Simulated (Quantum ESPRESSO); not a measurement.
Runs of Quantum ESPRESSO 7.5 on CuPd. Symmetry: Cmmm, No. 65, orthorhombic system. The conventional cell has a = 3.035 Å, b = 4.394 Å, c = 4.188 Å, α = 90.00°, β = 90.00°, γ = 90.00°. Around Pd (site symmetry mmm) lie 4 Cu at 2.59 Å and 4 Pd at 2.67 Å. Around Cu (site symmetry mmm) lie 4 Pd at 2.59 Å and 4 Cu at 2.67 Å. The cell comes from a database or a generator and needn't be the stable form of this composition.

```csv
task,level,potentials or basis,cell,k mesh,cutoff (eV),SCF threshold,symmetry,mesh quality,gap on the mesh (eV),pressure (GPa),V0 of scaled cells (Å³/atom),B0 (GPa)
single point,PBEsol,GBRV 1.5 PBEsol,"atoms moved at random, drawn with an rms of 0.05 Å",11 × 11 × 7,762,4e-10 Ry,-,not flagged,none,-7.9,-,-
equation of state,PBEsol,GBRV 1.5 PBEsol,as given,11 × 11 × 7,762,4e-10 Ry,-,not flagged,-,-,13.28,180
band structure,PBEsol,GBRV 1.5 PBEsol,as given,11 × 11 × 7,762,4e-10 Ry,-,not flagged,none,-8.2,-,-
single point,PBEsol,GBRV 1.5 PBEsol,as given,11 × 11 × 7,762,4e-10 Ry,-,not flagged,none,-8.2,-,-
equation of state,r2SCAN,SG15 PBE 1.2,as given,4 × 4 × 3,1197,1e-08 Ry,off,coarse,-,-,(a),165
```

Alike in all rows: no spin polarisation; smearing fermi-dirac 0.05 eV.

**Question.** Fill in the values left out.

**Answer.** (a) 13.40.

Caveats: some runs use coarse meshes; the cell was scaled at fixed shape and fractional positions, which overstates the stiffness of a crystal with free parameters, most of all of layers and chains (some runs); the potentials were made for another functional, which shifts forces and pressure (some runs).

A k mesh can miss the band edges, and the runs leave out spin-orbit coupling on Pd.

A gap of «none» marks a metal or a gap under the smearing width.

Wall-clock times with 2 atoms in the input: PBEsol band structure, 24 s; PBEsol single point (2 runs), 19 to 44 s each; PBEsol equation of state, 2.2 min; r2SCAN equation of state, 3.9 min. They ran on 2 MPI ranks of AMD EPYC 9R45 (Zen 5). Launch command of the longest: `OMP_NUM_THREADS=1 mpirun -n 2 pw.x -nk 2 -in pw.in > pw.out`. This isn't a like-for-like benchmark. The hosts were shared with other jobs, which can slow a run.
